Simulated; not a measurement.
**What a change of settings does to a run on TiS**

The cell is the one relaxed in the Materials Project (mp-1018028), not relaxed further here; entries there can be hypothetical. The listed cell was then made from it by scaling, straining or moving an atom.

First run: DFT, PBEsol, all-electron PAW with datasets made for the crystal, scalar-relativistic.

Command: `dft run input.yaml --threads 1 --pin off --max-ram 2048MiB --backend cpu --events-out ev --progress --plain --runs-dir out` The run took 11 s on 1 thread of Intel(R) Xeon(R) Platinum 8488C (Sapphire Rapids), on a shared host, peak memory 0.68 GiB.

```yaml
crystal:
  lattice:
    - [3.3312492219, 0.0, 0.0]
    - [-1.6656246109, 2.8849464525, 0.0]
    - [0.0, 0.0, 3.2801577779]
  atoms:
    - { symbol: Ti, position: [0.6666666667, 0.3333333333, 0.0] }
    - { symbol: S, position: [0.0, 0.0, 0.5] }
kpoints:
  mp_grid: { grid: [13, 13, 11] }
scf:
  occupations: { method: fermi_dirac, width: 0.05 }
hamiltonian:
  xc: pbesol
  pseudopotentials: { kind: all_electron, datasets: crystal }
output:
  forces: true
  stress: true
  eigenvalues: true
  efg: { contact_densities: true }
```

Result: converged; pressure -12.36 GPa; no gap on the k mesh; 8 SCF iterations.

The input is then changed:

```diff
@@ -11,4 +11,5 @@
 scf:
   occupations: { method: fermi_dirac, width: 0.05 }
+  mixing: { algorithm: msr1, beta: 0.05, ndim: 16 }
 hamiltonian:
   xc: pbesol
@@ -19,3 +20,5 @@
   eigenvalues: true
   efg: { contact_densities: true }
+basis:
+  xc_grid: 4
```

Q: What does the second run give?

A: It converged; energy at zero smearing 0.0 meV/atom from the first run; pressure -12.36 GPa; no gap on the k mesh; 10 SCF iterations.

The results part of its log:

```
SCF 1 converged in 10 iterations: F = -34056.260928 eV  dr2 = 9.56e-9
  Residual-converged pass: ⟨swp⟩=4.0  Hψ=3104  notcnv=0  max |occ|·‖R‖ = 5.3e-6 eV (tolerance 5.3e-6 eV)  dr2=8.27e-9  dr2_onsite=1.40e-8  max |Δocc| = 1.6e-9
  greatest PAW one-centre occupation: 0.738 electrons in one spin orbital (limit 2), on the S atom at site 1 (counted from 0), in its partial waves of l = 0
SCF converged after 10 iterations
Free energy (F): -34056.260928 eV
Harris-Foulkes:  -34056.260928 eV  (|F-HF|=4.01e-9)
Internal energy: -34056.257690 eV  (E = F + TS)
E sigma→0 (E₀):  -34056.259309 eV
Entropy (-TS):   -0.003238 eV (-1.619 meV/atom)
Past the cutoff: the bands carry plane waves up to 1.75 times it, of which those up to 1.5 times it add -0.000115 eV an atom, each by itself; the spheres take 0.000060 eV an atom off the energy for waves past 1.75 times it
By the cutoff:   a pressure is off by up to 0.005 GPa (1.2 times the spheres' own share and the shells' term, over an atom's volume, and 0.004 GPa: a bound that held against runs at twice the plane waves)
Past the cutoffs: a stress includes 0.0028 GPa for waves and charges beyond them, in addition to the slope of what the spheres take
In the spheres:  the bands' charges fall short by 1.8e-6 e at most (sound up to 1e-3), those of shells solved beside the bands by 1.2e-6 e (sound up to 5e-4)
Fermi energy:    13.312527 eV
--- Per-component energies (eV) ---
  The terms above E_closure are by the made datasets' own strengths, without shells solved beside the bands.
--- Forces (eV/Å), atoms counted from 1 ---
  atom   1  Ti    -0.00000000    -0.00000000     0.00000000
  atom   2  S      0.00000000    -0.00000000     0.00000000
  max |Σ_I F_I| component: 1.16e-16 eV/Å
--- Stress (GPa, compression-positive) ---
      -11.573871       0.000000       0.000000
        0.000000     -11.573871       0.000000
        0.000000       0.000000     -13.927013
  P = ⅓ Tr σ = -12.3583 GPa (-123.583 kbar)
  It holds what live shells' own plane waves past their cutoff add
--- PAW observables at the nuclei: V_zz in 10²¹ V/m², potentials from the cell's mean, atoms counted from 1 ---
  atom   1  Ti V_zz =    +0.819713   η = 0.0000   by run symmetry: allowed
            electrostatic potential = -2528.326341 V   contact ρ = 56680.782734 e/Å³
  atom   2  S  V_zz =    +0.789364   η = 0.0000   by run symmetry: allowed
            electrostatic potential = -1635.426407 V   contact ρ = 19715.742590 e/Å³
--- Band table (eV; the first three rows and the last of 126) ---
  k-point 0: bands = ["-2.0912", "10.2631", "10.2631", "10.5812", "11.3405", "14.5012", "14.5012", "15.7032", "15.7032"]
  k-point 1: bands = ["-2.0092", "9.6964", "10.3069", "10.3069", "12.0354", "14.2338", "14.2338", "15.8611", "15.8611"]
  k-point 2: bands = ["-1.7770", "8.4451", "10.4246", "10.4246", "12.8594", "13.7749", "13.7749", "15.9688", "15.9688"]
  k-point 125: bands = ["0.0494", "7.2329", "7.3823", "8.6405", "13.1305", "15.2141", "15.3774", "16.1151", "16.9024"]
```
